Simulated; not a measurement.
# AgI: response to strain

Aim: deform AgI (equal xx and yy strain of -2 %) and compute stress, forces and field gradients with LAPW, PAW and all-electron datasets made for the crystal.

Program: an electronic-structure code. Level of theory: DFT PBEsol, scalar-relativistic. These are calculated values, not measurements.

**1. The structure to begin with**

The structure is tetragonal, space group P4/nmm (No. 129). The conventional cell has a = 4.580 Å, b = 4.580 Å, c = 6.000 Å, α = 90.00°, β = 90.00°, γ = 90.00°. Ag (site symmetry -4m2) has 4 I at 2.91 Å and 4 Ag at 3.24 Å as nearest neighbours. I (site symmetry 4mm) has 4 Ag at 2.91 Å as nearest neighbours.

As a file:

```cif
data_structure
_symmetry_space_group_name_H-M 'P 1'
_symmetry_Int_Tables_number 1
_cell_length_a 4.5800
_cell_length_b 4.5800
_cell_length_c 6.0000
_cell_angle_alpha 90.000
_cell_angle_beta 90.000
_cell_angle_gamma 90.000
_cell_volume 125.86
loop_
_atom_site_label
_atom_site_type_symbol
_atom_site_fract_x
_atom_site_fract_y
_atom_site_fract_z
_atom_site_occupancy
Ag1 Ag 0.00000 0.00000 0.00000 1
Ag2 Ag 0.50000 0.50000 0.00000 1
I1 I 0.50000 0.00000 0.30000 1
I2 I 0.00000 0.50000 0.70000 1
```

Atoms are numbered in the order of the input: Ag1, Ag2, I3, I4.

**2. After the deformation**

Space group P4/nmm before, P4/nmm after.

**3. Full-potential LAPW**

Input file input.yaml:

```yaml
crystal:
  lattice:
    - [4.4884, 0.0, 0.0]
    - [0.0, 4.4884, 0.0]
    - [0.0, 0.0, 6.0]
  atoms:
    - { symbol: Ag, position: [0.0, 0.0, 0.0] }
    - { symbol: Ag, position: [0.5, 0.5, 0.0] }
    - { symbol: I, position: [0.5, 0.0, 0.3] }
    - { symbol: I, position: [0.0, 0.5, 0.7] }
kpoints:
  mp_grid: { grid: [5, 5, 4] }
  band_path:
    path:
      - [0.0, 0.0, 0.0]
      - [0.0, 0.5, 0.0]
      - [0.5, 0.5, 0.0]
      - [0.0, 0.0, 0.0]
      - [0.0, 0.0, 0.5]
      - [0.0, 0.5, 0.5]
      - [0.5, 0.5, 0.5]
      - [0.0, 0.0, 0.5]
      - [0.0, 0.5, 0.0]
    npoints: 5
scf:
  occupations: { method: fermi_dirac, width: 0.01 }
hamiltonian:
  xc: pbesol
  pseudopotentials: { kind: all_electron, lapw: { basis_error: 0.001 } }
output:
  forces: true
  stress: true
  eigenvalues: true
```

Command:

```console
> dft run input.yaml --threads 1 --pin off --max-ram 6144MiB --backend cpu --events-out ev --progress --plain --runs-dir out
```

Log, cut to the lines that bear on the results:

```text
LAPW: plane waves up to 7.851 Å⁻¹, error target 1.0e-3 eV per atom; small_component_spin mean_spin; Ag in spheres of 1.459 Å, 19 of its electrons in bands, Dirac shells []; I in spheres of 1.418 Å, 25 of its electrons in bands, Dirac shells []
[...]
Pseudopotentials: kind: all_electron
Pseudopotential: Ag, LAPW, valence charge 19, Koelling and Harmon's equation, gaussian nucleus
Pseudopotential: I, LAPW, valence charge 25, Koelling and Harmon's equation, gaussian nucleus
Functional definition: PBEsol
[...]
Crystal: 4 atoms, lattice volume = 120.874 Å³
Basis set: ecut = 234.8135755815803 eV, 1015 PW (Γ), exchange–correlation at level 2
Bands: 53, of which v1, the nominal top of the filled ones, is band 44 counted from 1 (43 counted from 0)
Symmetry: 16 space group operations
Space group: P4/nmm (ITA 129), of the structure as read, at distance tolerance 4.9e-5 Å
k-points: 18 of 100
[...]
SCF iter   1: F=—  HF=-676299.599924 eV  |F-HF|=—  |Δ(HF+E_count)|=         —  Δρ=1.14e-2  dr2=2.72e-1  ethr=3.06e-4  ⟨swp⟩=3.0  Hψ=6239  notcnv=0
[...]
the basis was enlarged: its passes take 69.6 KiB over the memory plan, 1 of 1 planned eigensolver slots
[...]
SCF iter   9: F=-676299.336781 eV  HF=-676299.336781 eV  |F-HF|=6.52e-9  |Δ(HF+E_count)|=   4.59e-7  Δρ=5.03e-6  dr2=6.33e-8  ethr=5.34e-10  ⟨swp⟩=3.0  Hψ=2883  notcnv=0
[...]
NSCF: frozen V_eff on 41 k-points
SCF converged after 9 iterations
Free energy (F): -676299.336781 eV
[...]
E sigma→0 (E₀):  -676299.336781 eV
Fermi energy:    10.386319 eV
[...]
--- Forces (eV/Å), atoms counted from 1 ---
  atom   1  Ag     0.00000000     0.00000000     0.00000000
  atom   2  Ag     0.00000000     0.00000000     0.00000000
  atom   3  I     -0.00000000     0.00000000    -0.24833361
  atom   4  I     -0.00000000     0.00000000     0.24833361
[...]
--- Stress (GPa, compression-positive) ---
       -1.137771       0.000000       0.000000
        0.000000      -1.137771       0.000000
        0.000000       0.000000      -0.512908
  P = ⅓ Tr σ = -0.9295 GPa (-9.295 kbar)
--- Band table (eV; the first three rows and the last of 18) ---
[...]
```

Wall time 35 s (1 thread of Intel Xeon Platinum 8488C (Sapphire Rapids), shared host); peak memory 0.46 GiB.

This run gives: pressure -0.93 GPa; gap 1.15 eV, direct at Γ; largest force 0.248 eV/Å.

**4. PAW on the default files**

Input file input.yaml:

```yaml
crystal:
  lattice:
    - [4.4884, 0.0, 0.0]
    - [0.0, 4.4884, 0.0]
    - [0.0, 0.0, 6.0]
  atoms:
    - { symbol: Ag, position: [0.0, 0.0, 0.0] }
    - { symbol: Ag, position: [0.5, 0.5, 0.0] }
    - { symbol: I, position: [0.5, 0.0, 0.3] }
    - { symbol: I, position: [0.0, 0.5, 0.7] }
kpoints:
  mp_grid: { grid: [5, 5, 4] }
scf:
  occupations: { method: fermi_dirac, width: 0.01 }
hamiltonian:
  xc: pbesol
  pseudopotentials: { kind: paw }
output:
  forces: true
  stress: true
  eigenvalues: true
  efg: { contact_densities: true }
```

Command:

```console
> dft run input.yaml --threads 1 --pin off --max-ram 6144MiB --backend cpu --events-out ev --progress --plain --runs-dir out
```

Log:

```text
Ag, I: output.efg is read without spin–orbit coupling, which moves field gradients at and beside such atoms by some per cent and up to a factor of two; PAW files take it under magnetization.noncollinear and magnetization.spin_orbit
Engine: dft
Pseudopotentials: kind: paw
Pseudopotential: Ag, paw, valence charge 19, recommended cutoff 420 eV (normal)
Pseudopotential: I, paw, valence charge 17, recommended cutoff 420 eV (normal)
Functional definition: PBEsol
  exchange = pbesol_x
  correlation = pbesol_c
Crystal: 4 atoms, lattice volume = 120.874 Å³
Basis set: ecut = 420 eV, 2389 PW (Γ), exchange–correlation on 64×64×90 points (8 copies of the dense FFT grid, shifted against one another)
Bands: 44, of which v1, the nominal top of the filled ones, is band 36 counted from 1 (35 counted from 0)
Symmetry: 16 space group operations
Space group: P4/nmm (ITA 129), of the structure as read, at distance tolerance 4.9e-5 Å
k-points: 18 of 100
Non-local potential: Ag, projectors of the file, l = 0: 3, l = 1: 2, l = 2: 2, l = 3: 1
Non-local potential: I, projectors of the file, l = 0: 2, l = 1: 2, l = 2: 2, l = 3: 2
PAW form: soft (Blöchl's): semilocal exchange-correlation on the pseudo side does not see the compensation charge
PAW frozen core: Ag, regenerated for the run's functional, and the local potential with it (the file was generated under x = pbe(κ = 0.804, μ = 0.2195149727645171), c = pbe(β = 0.06672455060314922))
PAW frozen core: I, regenerated for the run's functional, and the local potential with it (the file was generated under x = pbe(κ = 0.804, μ = 0.2195149727645171), c = pbe(β = 0.06672455060314922))
PAW one-centre angular grid: Ag, 590 points (default); XC on 64 Gauss nodes
PAW one-centre angular grid: I, 590 points (default); XC on 64 Gauss nodes
Initial density: superposition of atomic densities (neutral atoms: chi_scale 0, normalization atom), corrected by the library's trained network
Initial wavefunctions: pseudopotential atomic-orbital guess
Functional: x = pbesol(κ = 0.804, μ = 0.12345679012345678), c = pbesol(β = 0.046)
SCF iter   1: F=—  HF=-29909.815512 eV  |F-HF|=—  |Δ(HF+E_count)|=         —  Δρ=4.53e-3  dr2=2.48e-2  ethr=1.77e-3  ⟨swp⟩=8.6  Hψ=3490  notcnv=0
preconditioner: auto → Resta (q_TF=auto, 2.503 Å⁻¹)  ε∞=5.3  [insulator: Δε(μ)=1.109 eV  Ē_g=9.765 eV  σ=0.010 eV  W_gap=1.00  n_scr=28 (ndim 8)  ℏωp=20.3 eV  f_vac=0.135  D(μ)=0.00/eV (n_scr^D=0)  ε∞_Penn≈5.3]
SCF iter   2: F=—  HF=-29909.808934 eV  |F-HF|=—  |Δ(HF+E_count)|=   6.58e-3  Δρ=1.49e-3  dr2=3.87e-3  ethr=3.45e-5  ⟨swp⟩=2.3  Hψ=1326  notcnv=0  defer=44
SCF iter   3: F=—  HF=-29909.808315 eV  |F-HF|=—  |Δ(HF+E_count)|=   6.19e-4  Δρ=6.22e-4  dr2=6.27e-4  ethr=5.37e-6  ⟨swp⟩=2.7  Hψ=1185  notcnv=0  defer=26
automatic band count: iteration 3 solves 43 bands in place of 44: the levels show a gap, and the empty bands left out lie too high to hold charge; the band table lists the bands solved (type scf.n_extra_bands for more)
SCF iter   4: F=—  HF=-29909.808339 eV  |F-HF|=—  |Δ(HF+E_count)|=   2.36e-5  Δρ=1.64e-4  dr2=5.41e-5  ethr=8.70e-7  ⟨swp⟩=2.2  Hψ=1141  notcnv=0  defer=26
SCF iter   5: F=—  HF=-29909.808402 eV  |F-HF|=—  |Δ(HF+E_count)|=   6.35e-5  Δρ=5.67e-5  dr2=7.00e-6  ethr=7.52e-8  ⟨swp⟩=2.0  Hψ=1058  notcnv=0  defer=26
SCF iter   6: F=—  HF=-29909.808411 eV  |F-HF|=—  |Δ(HF+E_count)|=   8.83e-6  Δρ=1.37e-5  dr2=3.27e-7  ethr=9.72e-9  ⟨swp⟩=2.0  Hψ=1062  notcnv=0  defer=26
SCF iter   7: F=-29909.808412 eV  HF=-29909.808412 eV  |F-HF|=2.07e-8  |Δ(HF+E_count)|=   7.29e-7  Δρ=4.18e-6  dr2=2.03e-8  ethr=1.39e-10  ⟨swp⟩=10.2  Hψ=3480  notcnv=0
SCF 1 converged in 7 iterations: F = -29909.808412 eV  dr2 = 2.03e-8
SCF converged after 7 iterations
Free energy (F): -29909.808412 eV
Harris-Foulkes:  -29909.808412 eV  (|F-HF|=2.07e-8)
Internal energy: -29909.808412 eV  (E = F + TS)
E sigma→0 (E₀):  -29909.808412 eV
Fermi energy:    8.908386 eV
--- Per-component energies (eV) ---
  E_band       = -1457.703120
  E_kinetic    = 1433.529672
  E_local      = -10745.303868  (includes V_loc(G=0)·N_el)
  E_nonlocal   = -8.015317
  E_hartree    = 5122.951866
  E_xc         = -618.628882
  E_vxc        = -721.492054  (∫ρ·V_xc dr)
  E_paw        = -17146.260665  (= ΣΔE_a)
  E_vpaw       = -1662.328484  (= ΣTr[D̂ρ^β])
  E_aug_tail   = 0.000618  (compensation charges beyond the density's cutoff)
  E_ewald      = -7949.551598
  E_core_change = 1.469762  (= ΣΔE_core)
  E_smearing   = -0.000000  (= −TS)
  E_closure    = 0.000000  (closes the sum)
  Σ components = -29909.808412   (vs F -29909.808412, Δ=0.00e0)
--- Forces (eV/Å), atoms counted from 1 ---
  atom   1  Ag     0.00000000     0.00000000    -0.00000000
  atom   2  Ag     0.00000000     0.00000000     0.00000000
  atom   3  I      0.00000000     0.00000000    -0.24991293
  atom   4  I      0.00000000     0.00000000     0.24991293
  max |Σ_I F_I| component: 2.17e-19 eV/Å
--- Stress (GPa, compression-positive) ---
       -1.145973       0.000000       0.000000
        0.000000      -1.145973       0.000000
        0.000000       0.000000      -0.524257
  P = ⅓ Tr σ = -0.9387 GPa (-9.387 kbar)
--- PAW observables at the nuclei: V_zz in 10²¹ V/m², potentials from the cell's mean, atoms counted from 1 ---
  atom   1  Ag V_zz =    -0.808103   η = 0.0000   by run symmetry: allowed
            electrostatic potential = -7475.219220 V   contact ρ = 946958.908467 e/Å³
  atom   2  Ag V_zz =    -0.808103   η = 0.0000   by run symmetry: allowed
            electrostatic potential = -7475.219220 V   contact ρ = 946958.908467 e/Å³
  atom   3  I  V_zz =   +13.014199   η = 0.0000   by run symmetry: allowed
            electrostatic potential = -8889.077596 V   contact ρ = 1601690.182802 e/Å³
  atom   4  I  V_zz =   +13.014199   η = 0.0000   by run symmetry: allowed
            electrostatic potential = -8889.077596 V   contact ρ = 1601690.182802 e/Å³
--- Band table (eV; the first three rows and the last of 18) ---
  k-point 0: bands = ["-82.3932", "-82.3904", "-45.9475", "-45.9475", "-45.9218", "-45.9218", "-45.9173", "-45.9127", "-36.4838", "-36.4835", "-36.4748", "-36.4748", "-36.4740", "-36.4740", "-36.4406", "-36.4400", "-36.4387", "-36.4379", "-4.6880", "-3.9915", "3.2586", "3.9063", "3.9713", "3.9713", "4.1499", "4.7097", "4.7097", "5.2747", "5.4704", "5.5493", "6.0134", "6.3278", "6.3278", "7.4448", "8.3299", "8.3299", "9.4799", "11.7190", "12.3097", "13.4643", "13.4643", "14.4393", "17.1356"]
  k-point 1: bands = ["-82.3932", "-82.3904", "-45.9475", "-45.9475", "-45.9218", "-45.9218", "-45.9173", "-45.9127", "-36.4838", "-36.4835", "-36.4749", "-36.4749", "-36.4740", "-36.4740", "-36.4405", "-36.4401", "-36.4387", "-36.4379", "-4.6054", "-4.0871", "3.3140", "3.8071", "3.8863", "3.8863", "4.1502", "4.7869", "4.7869", "5.2876", "5.4889", "5.5492", "6.0135", "6.5432", "6.5432", "7.1811", "8.0107", "8.0107", "10.3281", "11.8900", "12.4284", "13.5975", "13.7764", "13.7764", "16.0386"]
  k-point 2: bands = ["-82.3932", "-82.3904", "-45.9475", "-45.9475", "-45.9218", "-45.9218", "-45.9173", "-45.9127", "-36.4838", "-36.4835", "-36.4749", "-36.4749", "-36.4739", "-36.4739", "-36.4404", "-36.4403", "-36.4387", "-36.4379", "-4.4680", "-4.2375", "3.4233", "3.6556", "3.8170", "3.8170", "4.1506", "4.8446", "4.8446", "5.3007", "5.4862", "5.5492", "6.0135", "6.9241", "6.9241", "7.0378", "7.5376", "7.5376", "11.5639", "12.2007", "12.2619", "12.7944", "14.1650", "14.1650", "14.8198"]
  k-point 17: bands = ["-82.3919", "-82.3916", "-45.9497", "-45.9472", "-45.9223", "-45.9198", "-45.9152", "-45.9148", "-36.4835", "-36.4835", "-36.4749", "-36.4749", "-36.4742", "-36.4741", "-36.4400", "-36.4400", "-36.4384", "-36.4384", "-4.1434", "-4.1170", "3.6865", "3.8891", "4.2695", "4.3156", "4.4239", "4.5032", "4.7944", "4.8163", "5.2233", "5.3170", "5.3271", "5.4239", "5.8723", "6.4380", "6.6807", "7.1656", "12.3117", "12.8638", "12.8657", "13.6262", "15.4277", "15.7711", "15.7817"]
```

Run time: 7 s. Hardware: 1 thread of Intel Xeon Platinum 8488C (Sapphire Rapids), shared host; peak memory 0.5 GiB.

Result: pressure -0.94 GPa; gap on the k mesh 1.15 eV; largest force 0.250 eV/Å; Vzz Ag1 -0.81 (η = 0.00), I3 13.01 (η = 0.00) (10²¹ V/m²).

(Continued in part 2 of 2.)
